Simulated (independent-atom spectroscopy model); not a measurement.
# X-ray fluorescence of Ca₃Al₂N₄

Material: Ca₃Al₂N₄, density 3.193 g/cm³ (from a DFT-relaxed cell). Calculated with the Sherman equation for a thick sample under monochromatic light: primary fluorescence only, ideal detector. Only a fixed set of main lines is modelled (Kα, Kβ; from Sc Lℓ, Lη, Lα, Lβ1-4,6,15, Lγ1-3; from Gd Mα and Mβ, which are rough), and Siegbahn partners within 80 eV are merged at their weighted mean. Lines under 1 keV or 0.3 % are left out.

Input settings:

```yaml
task: "xrf"
elements: ["Ca", "Al", "N"]
counts: [3, 2, 4]
density: 3.193   # g/cm^3
photon_energy: 8.048   # keV
incidence_angle: 30   # deg
take_off_angle: 60   # deg
```

Conditions: 8.048 keV photons, incidence 30°, take-off 60° from the surface.

```csv
energy (keV),assignment,relative intensity,depth (μm)
1.487,"Al Kα1,2",0.89,1.9
3.690,"Ca Kα1,2",100.0,7.1
4.013,"Ca Kβ1,3",14.1,8.0
```

The depth is the 1/e sampling depth of each line in this geometry.

**Question.** How do the shares of the listed intensity compare with the atomic fractions?

**Answer.** Ca: 99.2 % of the intensity, 33.3 % of the atoms; Al: 0.8 % of the intensity, 22.2 % of the atoms. Excitation, fluorescence yield and absorption in the matrix differ from line to line. No peak is listed for N (not excited, outside the range or under the cut).
